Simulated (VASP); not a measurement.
Crystal: CSO.

```
S O C
1.0
     3.29399    1.90179    2.02352
    -3.29399    1.90179    2.02352
     0.00000   -3.80357    2.02352
S O C
1 1 1
Cartesian
  0.0000 0.0000 3.2842
  0.0000 0.0000 6.0189
  0.0000 0.0000 4.8425
```

The cell comes from a database or a generator and needn't be the stable form of this composition.

```yaml
Program: VASP 6.6.1
Task: single point
Functional: PBEsol
Potentials_or_basis: VASP PAW PBE potentials, release 64 (S, O, C)
Cutoff: 520 eV
k_mesh: 7 × 7 × 7
Occupations: fermi-dirac, width 0.05 eV
Spin: no spin polarisation
```

On this cell: pressure -0.5 GPa; largest force 0.198 eV/Å; band gap on the k mesh 4.91 eV, indirect (least direct gap 5.05 eV).

The same run follows on a disturbed copy (atoms moved at random, drawn with an rms of 0.05 Å):

```xyz
3
Lattice="3.2940 1.9018 2.0235 -3.2940 1.9018 2.0235 0.0000 -3.8036 2.0235" Properties=species:S:1:pos:R:3 pbc="T T T"
S    -0.0152    0.0030    3.2736
O    -0.0321   -0.0177    6.0385
C    -0.0124    0.0357    4.8713
```

What changes?

The energy moves by +15.3 meV/atom; pressure -1.8 GPa; largest force 2.052 eV/Å; band gap on the k mesh 4.67 eV, indirect (least direct gap 4.80 eV).

Forces on the atoms (eV/Å):
```
S    0.044  0.187  1.685
O    0.053  0.189  0.330
C   -0.096 -0.376 -2.015
```

Stress tensor (GPa, compression positive):
```
-0.14 -0.01 -0.02
-0.01 -0.17 -0.15
-0.02 -0.15 -5.09
```

Caveats: the standard files for N, O and F lose accuracy on very short bonds; the PAW data sets were made with another functional, which shifts forces and pressure a little; an odd mesh through Γ misses points on the zone boundary, where band edges often lie.

Time and hardware: of two timed runs behind this (PBEsol single point; inputs of 3 atoms), the shorter took 19 s of wall time and the longer 61 s, on one MPI rank of Intel Xeon Platinum 8559C (Emerald Rapids). Launch command: `mpirun -np 1 vasp_std > vasp.out`. The hosts were shared with other jobs.
